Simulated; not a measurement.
# From barrier to diffusion: Ru in Si₂Mo

All numbers below come from DFT PBE, scalar-relativistic, plane waves, PAW. Run with 420 eV cutoff, 4×4×3 k-mesh, shifted by half a step, Gaussian smearing of 0.10 eV, no spin polarisation.

Host crystal, relaxed:

```
CELL_PARAMETERS angstrom
-1.60842 1.60842 3.93651
1.60842 -1.60842 3.93651
1.60842 1.60842 -3.93651
ATOMIC_POSITIONS crystal
Si 0.33510 0.33510 0.00000
Si 0.66490 0.66490 0.00000
Mo 0.00000 0.00000 0.00000
```

In a supercell of 24 host sites, Ru trades places with a neighbouring Mo vacancy, moving 3.22 Å. Climbing-image nudged elastic band at fixed cell; the order of the saddle wasn't checked, and the small cell leaves errors of about a tenth of an eV.

```tsv
image	path (Å)	E − E(0) (eV)
0	0.00	0.000
1	0.59	1.171
2	1.18	4.033
3	1.76	5.947
4	2.35	4.033
5	2.94	1.171
6	3.53	0.000
```

Task: What are the barriers forward and back, and what attempt frequency does the shape suggest?

Result: Forward 5.95 eV, back 5.95 eV, the ends being level. For a sinusoidal profile E_b sin²(πx/l), with the Ru atom alone moving, ν = (1/l)√(E_b/2m) = 5.2×10¹² s⁻¹, within an order of magnitude of the customary 10¹³ s⁻¹; a true prefactor needs the vibrations at the minimum and at the saddle.

Task: With ν = 10¹³ s⁻¹, how often does the exchange happen at 300, 600 and 1000 K once atom and vacancy are neighbours, taking the host as solid throughout? Does that give the diffusivity?

Result: k = ν exp(−E_b/k_BT):
| T (K) | k (1/s) | wait (s) |
| --- | --- | --- |
| 300 | 1.3×10⁻⁸⁷ | 7.9×10⁸⁶ |
| 600 | 1.1×10⁻³⁷ | 8.9×10³⁶ |
| 1000 | 1.1×10⁻¹⁷ | 9.3×10¹⁶ |

No. The atom can jump only when a vacancy is beside it, so where vacancies are thermal the activation energy of diffusion adds the vacancy's formation energy less any binding to Ru; where doping, quenching or off-stoichiometry fixes their number, it doesn't. And repeated exchanges only swap the two back and forth: Ru gets on when the vacancy moves round it by other jumps, which the correlation factor counts. An error of 0.1 eV in the barrier changes k by a factor of 48 at 300 K and 3.2 at 1000 K.

Cost: 1 run of about 56 core-minutes, on Intel Xeon Processor @ 2.50GHz (Skylake/Cascade Lake) (shared hosts).